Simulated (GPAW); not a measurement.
Crystal: TiS2.

```xyz
3
Lattice="3.4120 0.0000 0.0000 -1.7060 2.9549 0.0000 0.0000 0.0000 5.6950" Properties=species:S:1:pos:R:3 pbc="T T T"
Ti    0.0000    0.0000    0.0000
S     1.7060    0.9850    4.2713
S     0.0000    1.9699    1.4238
```

| Quantity | Value |
| --- | --- |
| Program | GPAW 26.7.0 |
| Task | relaxation of cell and atoms |
| Functional | revPBE |
| Dispersion | D3(BJ) |
| Potentials or basis | the program's PAW data sets (release 1.2.1) made for this functional |
| Cutoff | 600 eV |
| Basis | pw |
| k mesh | 9 × 9 × 5 |
| Occupations | fermi-dirac, width 0.05 eV |
| Spin | no spin polarisation |

At the start: pressure -4.2 GPa; volume 19.14 Å³/atom.

**Question.** Where does the relaxation end?

**Answer.** Over 11 steps the energy falls by 25.4 meV/atom and the volume is 17.12 Å³/atom (-10.5 %); space group P-3m1 (No. 164, to 0.05 Å).

Step by step:
```
step  energy change (eV)  largest force (eV/Å)  pressure (GPa)  volume (Å³)
   1              0.0000                0.0146           -4.21        57.42
   2             -0.0091                0.0681           -3.55        57.01
   3             -0.0329                0.4740            0.10        54.71
   4             -0.0381                0.4626            0.38        54.28
   5             -0.0583                0.1104            0.72        52.00
   6             -0.0609                0.0314            0.13        52.16
   7             -0.0644                0.0731           -0.67        52.30
   8             -0.0684                0.1469           -1.19        52.25
   9             -0.0734                0.1888           -1.36        51.89
  10             -0.0756                0.1161           -0.81        51.57
  11             -0.0762                0.0116           -0.12        51.37
```

Final structure:
```xyz
3
Lattice="3.3308 0.0000 0.0000 -1.6654 2.8846 0.0000 0.0000 0.0000 5.3470" Properties=species:S:1:pos:R:3 pbc="T T T"
Ti    0.0000    0.0000    0.0000
S     1.6654    0.9615    3.9089
S     0.0000    1.9230    1.4381
```

Caveat: the real-space grid changes only in steps as the cell moves; the volume moved by -11 % from the deposited cell, more than functionals usually miss; pairwise dispersion overbinds metals, which lowers pressure and volume.

The revPBE+D3(BJ) cell relaxation behind this (3 atoms in its input) needed 5.8 min on one thread of Arm Neoverse V1. The host was shared with other jobs, which can slow a run.
